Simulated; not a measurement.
Task: a calculation of the dielectric tensor and Born charges of AlP, space group P6_3mc, with the program, Python API. Give the script and its output. Use: LDA, PAW, cutoff 490 eV, 6×6×4 k-points, fixed occupations.

```
CELL_PARAMETERS angstrom
3.86348 0.00000 0.00000
-1.93174 3.34587 0.00000
0.00000 0.00000 6.34144
ATOMIC_POSITIONS crystal
Al 0.33333 0.66667 0.00007
Al 0.66667 0.33333 0.50007
P 0.33333 0.66667 0.37493
P 0.66667 0.33333 0.87493
```

`alp_eps.py`
```python
import dft as az
import numpy as np

MESH = (6, 6, 4)
XC = 'LDA'
TOLERANCE = 1e-10
SMEARING = 'fixed'

crystal = (
    az.Lattice.of([3.863483, 0.0, 0.0], [-1.931741, 3.345874, 0.0], [0.0, 0.0, 6.341443])
    .atom('Al', [1 / 3, 2 / 3, 6.9e-05])
    .atom('Al', [2 / 3, 1 / 3, 0.500069])
    .atom('P', [1 / 3, 2 / 3, 0.374931])
    .atom('P', [2 / 3, 1 / 3, 0.874931])
)

calculation = crystal.calculation()
calculation = calculation.kpoints(*MESH).functional(XC)
calculation = calculation.basis(18 * az.Ha)
calculation = calculation.scf(tolerance=TOLERANCE)
calculation = calculation.occupations(SMEARING)
calculation = calculation.dielectric()
res = calculation.run(threads=1)
response = res.dielectric
eps = np.asarray(response.eps_inf)

values = np.linalg.eigvalsh(eps)
print('principal values of eps_inf:', np.round(values, 3))
print('refractive indices:', np.round(np.sqrt(values), 3))
for index, (site, z) in enumerate(zip(res.lattice.sites, response.zstar_e)):
    print('Born charge tensor of', site.symbol, index)
    print(np.round(z, 3) + 0.0)
print(f'charge neutrality missed by {response.zstar_sum_residual_pre_e:.4f} e before the sum rule')
```

```console
$ python alp_eps.py
principal values of eps_inf: [8.319 8.319 8.689]
refractive indices: [2.884 2.884 2.948]
Born charge tensor of Al 0
[[2.174 0.    0.   ]
 [0.    2.174 0.   ]
 [0.    0.    2.342]]
Born charge tensor of Al 1
[[2.174 0.    0.   ]
 [0.    2.174 0.   ]
 [0.    0.    2.342]]
Born charge tensor of P 2
[[-2.174  0.     0.   ]
 [ 0.    -2.174  0.   ]
 [ 0.     0.    -2.342]]
Born charge tensor of P 3
[[-2.174  0.     0.   ]
 [ 0.    -2.174  0.   ]
 [ 0.     0.    -2.342]]
charge neutrality missed by 0.0057 e before the sum rule
```

Caveats:
- With fixed filling the reported Fermi level is the top filled level among the k-points of the SCF.
- Averages over directions belong to no single polarisation, least of all in layered crystals.
- This cell is a computed structure, which may not be the phase found in nature.
- This is the electronic (clamped-ion) response; a semilocal gap that is too small tends to raise it. The typed mesh is that of the SCF; the response is solved on denser meshes that the run picks.
- Timing: 73 s on 1 thread of Arm Neoverse V2, on a shared host, peak memory 0.69 GiB.
